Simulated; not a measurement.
## Calculated with an electronic-structure code: CuBiSCl$_{2}$, settings compared

Input:

```yaml
crystal:
  lattice:
    - [3.965067, 0.0, 0.0]
    - [1.982533, -6.386665, 0.0]
    - [0.0, 0.0, -8.58848]
  atoms:
    - { symbol: Bi, position: [0.2997, 0.4006, 0.75] }
    - { symbol: Bi, position: [0.7003, 0.5994, 0.25] }
    - { symbol: Cl, position: [0.35239, 0.29522, 0.43825] }
    - { symbol: Cl, position: [0.64761, 0.70478, 0.93825] }
    - { symbol: Cl, position: [0.64761, 0.70478, 0.56175] }
    - { symbol: Cl, position: [0.35239, 0.29522, 0.06175] }
    - { symbol: Cu, position: [0.0, 0.0, 0.5] }
    - { symbol: Cu, position: [0.0, 0.0, 0.0] }
    - { symbol: S, position: [0.93727, 0.12546, 0.75] }
    - { symbol: S, position: [0.06273, 0.87454, 0.25] }
  symmetry: { tolerance: 0.0003 }
kpoints:
  mp_grid: { grid: [5, 5, 2], shift: [0, 0, 0] }
magnetization:
  spin_polarized: false
scf:
  occupations: { method: fermi_dirac }
hamiltonian:
  pseudopotentials: { kind: paw }
  xc: r2scan
basis:
  ecutwfc: 500
output:
  forces: true
  stress: true
  eigenvalues: true
  write_density: true
  write_potential: true
  elf: true
  volumetric_format: npy
```

Run with:

```bash
dft run input.yaml --threads 1 --pin off --max-ram 2560MiB --backend cpu --events-out ev --progress --plain --runs-dir out
```

Origin of the cell: a database entry, scaled a little.

The smearing width isn't typed, so it takes its default of 0.1 eV.

Output of this run (shortened):

```
Pseudopotentials: kind: paw
Pseudopotential: Bi, paw, valence charge 15, recommended cutoff 500 eV (meta_gga), Bi.paw
Pseudopotential: Cl, paw, valence charge 7, recommended cutoff 500 eV (meta_gga), Cl.paw
Pseudopotential: Cu, paw, valence charge 19, recommended cutoff 500 eV (meta_gga), Cu.paw
Pseudopotential: S, paw, valence charge 6, recommended cutoff 500 eV (meta_gga), S.paw
Functional definition: r2SCAN
  exchange = r2scan_x(k0 = k0, k1 = k1, a1 = a1)
  correlation = r2scan_c
Crystal: 10 atoms, lattice volume = 217.491 Å³
Basis set: ecut = 500 eV, 5527 PW (Γ), exchange–correlation on 120×200×256 points (64 copies of the dense FFT grid, shifted against one another)
Bands: 65, of which v1, the nominal top of the filled ones, is band 54 counted from 1 (53 counted from 0)
[… 15 lines left out …]
Initial density: superposition of atomic densities (neutral atoms: chi_scale 0, normalization atom), corrected by the library's trained network
Functional: x = r2scan, c = r2scan; τ floored in thin density (d = 2e-4 eV/Å³)
SCF iter   1: F=—  HF=-44237.590593 eV  Δρ=2.03e-2  dr2=6.08e-1  dr2_τ=2.87e-2  defer=1
SCF iter   2: F=—  HF=-44237.636042 eV  Δρ=1.57e-2  dr2=3.19e-1  dr2_τ=4.41e-3  defer=23
SCF iter   3: F=—  HF=-44237.547757 eV  Δρ=5.28e-3  dr2=4.62e-2  dr2_τ=4.36e-4  defer=18
SCF iter   4: F=—  HF=-44237.542714 eV  Δρ=1.16e-3  dr2=2.09e-3  dr2_τ=6.41e-5  defer=18
SCF iter   5: F=—  HF=-44237.542935 eV  Δρ=5.93e-4  dr2=5.35e-4  dr2_τ=8.40e-6  defer=18
SCF iter   6: F=—  HF=-44237.542974 eV  Δρ=2.16e-4  dr2=8.05e-5  dr2_τ=1.27e-6  defer=18
SCF iter   7: F=—  HF=-44237.543105 eV  Δρ=9.36e-5  dr2=1.55e-5  dr2_τ=1.28e-7  defer=18
SCF iter   8: F=—  HF=-44237.543105 eV  Δρ=9.28e-6  dr2=1.79e-7  dr2_τ=9.32e-9  defer=18
SCF iter   9: F=-44237.543105 eV  HF=-44237.543105 eV  Δρ=1.59e-6  dr2=4.71e-9  dr2_τ=4.53e-10
SCF 1 converged in 9 iterations: F = -44237.543105 eV  dr2 = 4.71e-9
SCF converged after 9 iterations
Free energy (F): -44237.543105 eV
Harris-Foulkes:  -44237.543105 eV  (|F-HF|=1.67e-10)
Internal energy: -44237.537986 eV  (E = F + TS)
E sigma→0 (E₀):  -44237.540546 eV
Entropy (-TS):   -0.005118 eV (-0.512 meV/atom)
Fermi energy:    8.642966 eV
--- Per-component energies (eV) ---
  E_band       = -1326.684506
  E_kinetic    = 2057.394940
  E_local      = -15999.434210  (includes V_loc(G=0)·N_el)
  E_nonlocal   = 2122.570575
  E_hartree    = 6659.489377
  E_xc         = -1045.950894
  E_vxc        = -1282.012983  (∫ρ·V_xc dr)
  E_paw        = -28646.585966  (= ΣΔE_a)
  E_vpaw       = -1618.289917  (= ΣTr[D̂ρ^β])
  E_aug_tail   = -0.000086  (compensation charges beyond the density's cutoff)
  E_vtau       = 74.110509  (kinetic-family band-sum trace: ∫τ·v_τ [+ j·A + Jᵃ·Aᵃ] dr)
  E_ewald      = -9385.405441
  E_core_change = 0.383718  (= ΣΔE_core)
  E_smearing   = -0.005118  (= −TS)
  Σ components = -44237.543105   (vs F -44237.543105, Δ=0.00e0)
--- Forces (eV/Å), atoms counted from 1 ---
  atom   1  Bi    -0.000000    -0.339111     0.000000
[… 4 lines left out …]
  atom   6  Cl     0.000000     0.067929     0.028955
  atom   7  Cu    -0.000000    -0.000000     0.000000
  atom   8  Cu    -0.000000     0.000000    -0.000000
  atom   9  S      0.000000     0.334943     0.000000
  atom  10  S     -0.000000    -0.334943     0.000000
  max |Σ_I F_I| component: 1.67e-16 eV/Å
--- Stress (GPa, compression-positive) ---
        1.451421      -0.000000      -0.000000
       -0.000000       1.011211       0.000000
       -0.000000       0.000000      -0.604175
  P = ⅓ Tr σ = 0.6195 GPa (6.195 kbar)
```

The same input was run again with these changes:

1. `scf.initial_density.chi_scale` default → 0.0
2. `scf.lower_state_search` default → light; `basis.ecutrho_ratio` default → 12
3. `basis.ecutwfc` 500 → "250 eV"; `kpoints.mp_grid.grid` [5, 5, 2] → [4, 4, 2]
4. `scf.occupations` { method: fermi_dirac } → { method: fermi_dirac, width: 5.0 }; `scf.max_iter` default → 80

| run | end | SCF iterations | P (GPa) | max force component (eV/Å) | moment (μB) | ΔE(σ→0) (meV/atom) |
| --- | --- | --- | --- | --- | --- | --- |
| base | converged | 9 | 0.62 | 0.339 | – | 0 |
| 1 | converged | 10 | 0.62 | 0.339 | – | 0.00 |
| 2 | input refused | 0 | – | – | – | – |
| 3 | converged | 8 | 1.08 | 0.369 | – | 682.17 |
| 4 | cut by time | 12 | – | – | – | – |

Energies are compared only where functional, datasets, charge and starting cell are the same.

Not properties of the system: run 3 (too coarse or loose: `basis.ecutwfc` = "250 eV", `kpoints.mp_grid.grid` = [4, 4, 2]).

Caveats of the base run: no spin-orbit coupling, though heavy elements are present.

Run 3: the cutoff lies below the datasets' advice.

Time of the base run: 50 s of wall time on 1 CPU thread(s) of a shared host, from the program's own first density.
